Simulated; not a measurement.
# GaP (P6_3mc): notebook

One crystal, GaP, is run at these levels: r2SCAN+D3(BJ); tasks: single point, equation of state.

Everything below comes from runs of the program. Logs are shortened: lines on timing, memory, paths and dates and some standing lists are left out, and cuts for length are marked.

### Step 1. Starting point

It takes space group P6_3mc (No. 186, hexagonal). The conventional cell has a = 3.842 Å, b = 3.842 Å, c = 6.333 Å, α = 90.00°, β = 90.00°, γ = 120.00°. Ga (site symmetry 3m) is surrounded by 4 P at 2.36 to 2.37 Å. P (site symmetry 3m) has 4 Ga at 2.36 to 2.37 Å as nearest neighbours.

Measurements of this composition are mostly on another form, of space group No. 216.

### Step 2. Single point, r2SCAN+D3(BJ), 19.02 Å³/atom (volume scaled by 0.94)

File input.yaml:

```yaml
crystal:
  lattice:
    - [3.7632944529, 0.0, 0.0]
    - [-1.8816472265, 3.2591085982, 0.0]
    - [0.0, 0.0, 6.2036529297]
  atoms:
    - { symbol: Ga, position: [0.3333333333, 0.6666666667, 5.449e-05] }
    - { symbol: Ga, position: [0.6666666667, 0.3333333333, 0.50005449] }
    - { symbol: P, position: [0.3333333333, 0.6666666667, 0.37394551] }
    - { symbol: P, position: [0.6666666667, 0.3333333333, 0.87394551] }
hamiltonian:
  xc: r2scan
  pseudopotentials: { kind: paw }
  dispersion: d3bj
kpoints:
  mp_grid: { grid: [8, 8, 4] }
scf:
  occupations: { method: fermi_dirac, width: 0.05 }
output:
  forces: true
  stress: true
  eigenvalues: true
  write_density: true
  write_potential: true
  elf: true
  volumetric_format: npy
```

Potentials or basis: built-in PAW.

Run with:

```
> dft run input.yaml --threads 2 --pin off --max-ram 5120MiB --backend cpu --events-out ev --progress --plain --runs-dir out
```

What it wrote:

```text
Warning: the engine holds no damping parameters fitted to this dispersion correction and functional, so the run takes those fitted to r2scan beside the three-body term, which d3bj leaves out (hamiltonian.dispersion, under Limitations)
Warning: RAYON_NUM_THREADS=2 ignored (pool sized by the plan → 2); use --threads N
Engine: dft, aarch64-unknown-linux-gnu
Pseudopotentials: kind: paw
Pseudopotential: Ga, paw, valence charge 13, recommended cutoff 500 eV (meta_gga), Ga.paw
Pseudopotential: P, paw, valence charge 5, recommended cutoff 500 eV (meta_gga), P.paw
Functional definition: r2SCAN
  parameter k0 = 0.174
  parameter k1 = 0.065
  parameter a1 = 4.9479
  exchange = r2scan_x(k0 = k0, k1 = k1, a1 = a1)
  correlation = r2scan_c
Crystal: 4 atoms, lattice volume = 76.088 Å³
Basis set: ecut = 500 eV, 1919 PW (Γ), exchange–correlation on 120×120×192 points (64 copies of the dense FFT grid, shifted against one another)
Bands: 22, of which v1, the nominal top of the filled ones, is band 18 counted from 1 (17 counted from 0)
Symmetry: 12 space group operations
Space group: P63mc (ITA 186), of the structure as read, at distance tolerance 4.2e-5 Å
k-points: 30 of 256 (time reversal used)
Non-local potential: Ga, projectors of the file, l = 0: 2, l = 1: 2, l = 2: 3, l = 3: 1
Non-local potential: P, projectors of the file, l = 0: 2, l = 1: 2, l = 2: 2
PAW form: soft (Blöchl's): semilocal exchange-correlation on the pseudo side does not see the compensation charge
PAW frozen core: Ga, regenerated for the run's functional (the file was generated under x = pbe(κ = 0.804, μ = 0.2195149727645171), c = pbe(β = 0.06672455060314922))
PAW frozen core: P, regenerated for the run's functional (the file was generated under x = pbe(κ = 0.804, μ = 0.2195149727645171), c = pbe(β = 0.06672455060314922))
PAW one-centre angular grid: Ga, 590 points (default); XC on 160 Gauss nodes
PAW one-centre angular grid: P, 302 points (default); XC on 160 Gauss nodes
Initial density: superposition of atomic densities (neutral atoms: chi_scale 0, normalization atom), corrected by the library's trained network
Initial wavefunctions: pseudopotential atomic-orbital guess
Functional: x = r2scan, c = r2scan; τ floored in thin density (d = 2e-4 eV/Å³)
SCF iter   1: F=—  HF=-9101.447913 eV  |F-HF|=—  |Δ(HF+E_count)|=         —  Δρ=8.93e-3  dr2=3.75e-2  dr2_τ=1.90e-2  ethr=1.77e-3  ⟨swp⟩=6.2  Hψ=3337  notcnv=0
preconditioner: auto → Resta (q_TF=auto, 2.408 Å⁻¹)  ε∞=3.9  [insulator: Δε(μ)=1.624 eV  Ē_g=14.966 eV  σ=0.050 eV  W_gap=1.00  n_scr=22 (ndim 8)  ℏωp=25.5 eV  f_vac=0.016  D(μ)=0.00/eV (n_scr^D=0)  ε∞_Penn≈3.9]
SCF iter   2: F=—  HF=-9101.473447 eV  |F-HF|=—  |Δ(HF+E_count)|=   2.55e-2  Δρ=2.13e-3  dr2=1.90e-3  dr2_τ=2.10e-4  ethr=1.04e-4  ⟨swp⟩=2.8  Hψ=1605  notcnv=0
SCF iter   3: F=—  HF=-9101.472242 eV  |F-HF|=—  |Δ(HF+E_count)|=   1.21e-3  Δρ=1.97e-3  dr2=1.21e-3  dr2_τ=2.79e-5  ethr=5.27e-6  ⟨swp⟩=2.0  Hψ=1222  notcnv=0
SCF iter   4: F=—  HF=-9101.472381 eV  |F-HF|=—  |Δ(HF+E_count)|=   1.39e-4  Δρ=2.88e-4  dr2=3.45e-5  dr2_τ=2.02e-6  ethr=3.37e-6  ⟨swp⟩=1.8  Hψ=810  notcnv=0
SCF iter   5: F=—  HF=-9101.472392 eV  |F-HF|=—  |Δ(HF+E_count)|=   1.10e-5  Δρ=5.19e-5  dr2=1.59e-6  dr2_τ=2.21e-7  ethr=9.59e-8  ⟨swp⟩=2.0  Hψ=838  notcnv=0
SCF iter   6: F=-9101.472393 eV  HF=-9101.472393 eV  |F-HF|=1.12e-9  |Δ(HF+E_count)|=   1.60e-6  Δρ=7.62e-6  dr2=5.84e-8  dr2_τ=4.62e-10  ethr=2.78e-10  ⟨swp⟩=10.9  Hψ=5754  notcnv=0
SCF 1 converged in 6 iterations: F = -9101.472393 eV  dr2 = 5.84e-8
SCF converged after 6 iterations
Free energy (F): -9101.472393 eV
Harris-Foulkes:  -9101.472393 eV  (|F-HF|=1.12e-9)
Internal energy: -9101.472393 eV  (E = F + TS)
E sigma→0 (E₀):  -9101.472393 eV
Fermi energy:    8.658811 eV
--- Per-component energies (eV) ---
  E_band       = -111.813964
  E_kinetic    = 375.241813
  E_local      = -4326.737773  (includes V_loc(G=0)·N_el)
  E_nonlocal   = 920.861827
  E_hartree    = 2011.707114
  E_xc         = -244.185776
  E_vxc        = -252.742224  (∫ρ·V_xc dr)
  E_paw        = -5158.639420  (= ΣΔE_a)
  E_vpaw       = -864.005269  (= ΣTr[D̂ρ^β])
  E_aug_tail   = -0.000072  (compensation charges beyond the density's cutoff)
  E_vtau       = 12.142853  (kinetic-family band-sum trace: ∫τ·v_τ [+ j·A + Jᵃ·Aᵃ] dr)
  E_ewald      = -2677.596522
  E_disp       = -0.635760  (pairwise vdW)
  E_core_change = -1.487824  (= ΣΔE_core)
  E_smearing   = -0.000000  (= −TS)
  E_closure    = -0.000000  (closes the sum)
  Σ components = -9101.472393   (vs F -9101.472393, Δ=0.00e0)
--- Forces (eV/Å), atoms counted from 1 ---
  atom   1  Ga     0.00000000    -0.00000000     0.02606027
  atom   2  Ga    -0.00000000     0.00000000     0.02606027
  atom   3  P      0.00000000    -0.00000000    -0.02611117
  atom   4  P      0.00000000     0.00000000    -0.02611117
  max |Σ_I F_I| component: 1.02e-4 eV/Å
--- Stress (GPa, compression-positive) ---
        4.896841      -0.000000       0.000000
       -0.000000       4.896841       0.000000
        0.000000       0.000000       5.051944
  P = ⅓ Tr σ = 4.9485 GPa (49.485 kbar)
--- Band table (eV; the first three rows and the last of 30) ---
  k-point 0: bands = ["-7.5146", "-7.3923", "-7.3860", "-7.3860", "-7.3666", "-7.3666", "-7.2705", "-7.2705", "-7.2446", "-7.2446", "-5.8242", "-3.4558", "0.4584", "6.4151", "6.4151", "7.6209", "7.8307", "7.8307", "9.7366", "10.7437", "11.7021", "11.7021"]
  k-point 1: bands = ["-7.4993", "-7.4142", "-7.3838", "-7.3838", "-7.3701", "-7.3701", "-7.2661", "-7.2661", "-7.2478", "-7.2478", "-5.5937", "-4.0300", "1.4405", "5.9794", "6.5811", "6.5811", "7.5656", "7.5656", "9.9490", "11.3691", "11.9311", "11.9311"]
  k-point 2: bands = ["-7.4598", "-7.4598", "-7.3776", "-7.3776", "-7.3776", "-7.3776", "-7.2564", "-7.2564", "-7.2564", "-7.2564", "-4.9436", "-4.9436", "3.5381", "3.5381", "7.0271", "7.0271", "7.0271", "7.0271", "10.5639", "10.5639", "12.5360", "12.5360"]
  k-point 29: bands = ["-7.5261", "-7.5261", "-7.3394", "-7.3394", "-7.3360", "-7.3360", "-7.2676", "-7.2676", "-7.2554", "-7.2554", "-2.6888", "-2.6888", "0.6279", "0.6279", "3.5770", "3.5770", "5.8051", "5.8051", "10.6763", "10.6763", "13.0366", "13.0366"]
```

rho_z.tsv:

```text
# z_ang	rho[e/angstrom^3]
# format = dft-planar-average/11
# lattice	3.763294453	0.000000000	0.000000000
# lattice	-1.881647226	3.259108598	0.000000000
# lattice	0.000000000	0.000000000	6.203652930
# sites	4
# site	31	-0.000000000	2.172739065	0.000338037
# site	31	1.881647226	1.086369533	3.102164502
# site	15	-0.000000000	2.172739065	2.319828159
# site	15	1.881647226	1.086369533	5.421654624
0.000000	1.579882e0
0.129243	1.337786e0
0.258486	8.766247e-1
0.387728	4.950953e-1
0.516971	2.859557e-1
0.646214	1.905683e-1
[... 40 lines left out ...]
5.945167	1.014094e0
6.074410	1.411443e0
```

v_z.tsv:

```text
# z_ang	v_es[eV]	v_tot[eV]
# format = dft-planar-average/11
# xc	r2scan
# density_cutoff_ev	2000
# datasets	Ga=:simpson_from_first_knot:soft:shift=0	P=:simpson_from_first_knot:soft:shift=0
# lattice	3.763294453	0.000000000	0.000000000
# lattice	-1.881647226	3.259108598	0.000000000
# lattice	0.000000000	0.000000000	6.203652930
# sites	4
# site	31	-0.000000000	2.172739065	0.000338037
# site	31	1.881647226	1.086369533	3.102164502
# site	15	-0.000000000	2.172739065	2.319828159
# site	15	1.881647226	1.086369533	5.421654624
0.000000	1.636930e0	-1.051395e1
0.129243	2.666978e0	-8.870157e0
0.258486	3.549362e0	-7.313192e0
0.387728	4.464546e0	-5.596720e0
0.516971	5.486178e0	-3.659776e0
0.646214	6.651223e0	-1.668492e0
[... 40 lines left out ...]
5.945167	-1.176187e0	-1.392384e1
6.074410	3.131780e-1	-1.226179e1
```

It took 7.1 s on 2 threads of Arm Neoverse V1, shared host; peak memory 0.5 GiB.

What came out:

```
Free energy            : -9101.4724 eV
Pressure               : 4.9 GPa
Largest force          : 0.026 eV/Å
Band gap on the k mesh : 1.69 eV, indirect (least direct gap 1.91 eV)
```

Caveat: the PAW data sets come from PBE, with cores solved anew for the run's functional, which leaves a small shift of forces and pressure; the dispersion damping was fitted for another functional or another form of the correction.

### Step 3. Single point, r2SCAN+D3(BJ), 19.43 Å³/atom (volume scaled by 0.96)

Edit input.yaml of step 2 so:

```diff
@@ -2,5 +2,5 @@
   lattice:
-    - [3.7632944529, 0.0, 0.0]
-    - [-1.8816472265, 3.2591085982, 0.0]
-    - [0.0, 0.0, 6.2036529297]
+    - [3.7897973998, 0.0, 0.0]
+    - [-1.8948986999, 3.2820608234, 0.0]
+    - [0.0, 0.0, 6.2473420659]
   atoms:
@@ -22,5 +22 @@
   eigenvalues: true
-  write_density: true
-  write_potential: true
-  elf: true
-  volumetric_format: npy
```

Potentials or basis: built-in PAW.

Run with:

```
> dft run input.yaml --threads 2 --pin off --max-ram 5120MiB --backend cpu --events-out ev --progress --plain --runs-dir out
```

Run time: 5.4 s. Hardware: 2 threads of Arm Neoverse V1, shared host; peak memory 0.49 GiB.

The run converged. Its results:

| Quantity | Value |
| --- | --- |
| Free energy | -9101.5109 eV |
| Pressure | 2.7 GPa |
| Largest force | 0.017 eV/Å |
| Band gap on the k mesh | 1.73 eV, indirect (least direct gap 1.85 eV) |

Caveat: the PAW data sets come from PBE, with cores solved anew for the run's functional, which leaves a small shift of forces and pressure; the dispersion damping was fitted for another functional or another form of the correction.

### Step 4. Single point, r2SCAN+D3(BJ), 19.83 Å³/atom (volume scaled by 0.98)

Edit input.yaml of step 3 so:

```diff
@@ -2,5 +2,5 @@
   lattice:
-    - [3.7897973998, 0.0, 0.0]
-    - [-1.8948986999, 3.2820608234, 0.0]
-    - [0.0, 0.0, 6.2473420659]
+    - [3.8159347595, 0.0, 0.0]
+    - [-1.9079673797, 3.3046964409, 0.0]
+    - [0.0, 0.0, 6.2904285451]
   atoms:
@@ -22 +22,5 @@
   eigenvalues: true
+  write_density: true
+  write_potential: true
+  elf: true
+  volumetric_format: npy
```

Run with:

```
> dft run input.yaml --threads 2 --pin off --max-ram 5120MiB --backend cpu --events-out ev --progress --plain --runs-dir out
```

It took 8.1 s on 2 threads of Arm Neoverse V1, shared host; peak memory 0.5 GiB.

The run converged. Its results:

| Item | Value |
| --- | --- |
| Free energy | -9101.5278 eV |
| Pressure | 0.7 GPa |
| Largest force | 0.009 eV/Å |
| Band gap on the k mesh | 1.75 eV, indirect (least direct gap 1.79 eV) |

Caveat: the PAW data sets come from PBE, with cores solved anew for the run's functional, which leaves a small shift of forces and pressure; the dispersion damping was fitted for another functional or another form of the correction.

### Step 5. Single point, r2SCAN+D3(BJ), 20.24 Å³/atom

Edit input.yaml of step 4 so:

```diff
@@ -2,5 +2,5 @@
   lattice:
-    - [3.8159347595, 0.0, 0.0]
-    - [-1.9079673797, 3.3046964409, 0.0]
-    - [0.0, 0.0, 6.2904285451]
+    - [3.8417188846, 0.0, 0.0]
+    - [-1.9208594423, 3.3270261483, 0.0]
+    - [0.0, 0.0, 6.33293273]
   atoms:
@@ -22,5 +22 @@
   eigenvalues: true
-  write_density: true
-  write_potential: true
-  elf: true
-  volumetric_format: npy
```

Run with:

```
> dft run input.yaml --threads 2 --pin off --max-ram 5120MiB --backend cpu --events-out ev --progress --plain --runs-dir out
```

Run time: 6.2 s. Hardware: 2 threads of Arm Neoverse V1, shared host; peak memory 0.49 GiB.

Results (log left out):

```
Free energy            : -9101.5255 eV
Pressure               : -1.1 GPa
Band gap on the k mesh : 1.74 eV, direct
```

Caveat: the PAW data sets come from PBE, with cores solved anew for the run's functional, which leaves a small shift of forces and pressure; the dispersion damping was fitted for another functional or another form of the correction.

### Step 6. Single point, r2SCAN+D3(BJ), 20.64 Å³/atom (volume scaled by 1.02)

Edit input.yaml of step 5 so:

```diff
@@ -2,5 +2,5 @@
   lattice:
-    - [3.8417188846, 0.0, 0.0]
-    - [-1.9208594423, 3.3270261483, 0.0]
-    - [0.0, 0.0, 6.33293273]
+    - [3.867161473, 0.0, 0.0]
+    - [-1.9335807365, 3.3490600762, 0.0]
+    - [0.0, 0.0, 6.3748739041]
   atoms:
```

Potentials or basis: built-in PAW.

Run with:

```
> dft run input.yaml --threads 2 --pin off --max-ram 5120MiB --backend cpu --events-out ev --progress --plain --runs-dir out
```

Wall time 6.3 s (2 threads of Arm Neoverse V1, shared host); peak memory 0.49 GiB.

Results (log left out):

| Quantity | Value |
| --- | --- |
| Free energy | -9101.5060 eV |
| Pressure | -2.7 GPa |
| Largest force | 0.005 eV/Å |
| Band gap on the k mesh | 1.68 eV, direct |

Caveat: the PAW data sets come from PBE, with cores solved anew for the run's functional, which leaves a small shift of forces and pressure; the dispersion damping was fitted for another functional or another form of the correction.

### Step 7. Single point, r2SCAN+D3(BJ), 21.05 Å³/atom (volume scaled by 1.04)

Edit input.yaml of step 6 so:

```diff
@@ -2,5 +2,5 @@
   lattice:
-    - [3.867161473, 0.0, 0.0]
-    - [-1.9335807365, 3.3490600762, 0.0]
-    - [0.0, 0.0, 6.3748739041]
+    - [3.8922736148, 0.0, 0.0]
+    - [-1.9461368074, 3.3708078289, 0.0]
+    - [0.0, 0.0, 6.4162703492]
   atoms:
@@ -22 +22,5 @@
   eigenvalues: true
+  write_density: true
+  write_potential: true
+  elf: true
+  volumetric_format: npy
```

Run with:

```
> dft run input.yaml --threads 2 --pin off --max-ram 5120MiB --backend cpu --events-out ev --progress --plain --runs-dir out
```

It took 8.6 s on 2 threads of Arm Neoverse V1, shared host; peak memory 0.5 GiB.

It converged, with:

```
Free energy            : -9101.4709 eV
Pressure               : -4.2 GPa
Largest force          : 0.012 eV/Å
Band gap on the k mesh : 1.63 eV, direct
```

Caveat: the PAW data sets come from PBE, with cores solved anew for the run's functional, which leaves a small shift of forces and pressure; the dispersion damping was fitted for another functional or another form of the correction.

### Step 8. Single point, r2SCAN+D3(BJ), 21.45 Å³/atom (volume scaled by 1.06)

Edit input.yaml of step 7 so:

```diff
@@ -2,5 +2,5 @@
   lattice:
-    - [3.8922736148, 0.0, 0.0]
-    - [-1.9461368074, 3.3708078289, 0.0]
-    - [0.0, 0.0, 6.4162703492]
+    - [3.9170658349, 0.0, 0.0]
+    - [-1.9585329174, 3.3922785213, 0.0]
+    - [0.0, 0.0, 6.457139415]
   atoms:
```

Run with:

```
> dft run input.yaml --threads 2 --pin off --max-ram 5120MiB --backend cpu --events-out ev --progress --plain --runs-dir out
```

Wall time 8.7 s (2 threads of Arm Neoverse V1, shared host); peak memory 0.49 GiB.

Results (log left out):

```
Free energy            : -9101.4219 eV
Pressure               : -5.5 GPa
Largest force          : 0.018 eV/Å
Band gap on the k mesh : 1.57 eV, direct
```

Caveat: the PAW data sets come from PBE, with cores solved anew for the run's functional, which leaves a small shift of forces and pressure; the dispersion damping was fitted for another functional or another form of the correction.

### Step 9. Equation of state, r2SCAN+D3(BJ)

Potentials or basis: built-in PAW.

No new run: the results of the series are fitted here.

Results:

```yaml
Equilibrium_volume: 19.98 Å³/atom
Bulk_modulus_at_fixed_shape_and_positions: 90 GPa
Pressure_derivative_of_the_bulk_modulus: 4.4
```

Energy against volume, from the lowest point:
```csv
volume (Å³/atom),energy (meV/atom)
19.022,13.86
19.427,4.24
19.831,0.00
20.236,0.58
20.641,5.47
21.046,14.24
21.450,26.48
```

Caveat: the cell was scaled at fixed shape and fractional positions, which overstates the stiffness of a crystal with free parameters, most of all of layers and chains; the PAW data sets were made with another functional, which shifts forces and pressure a little.
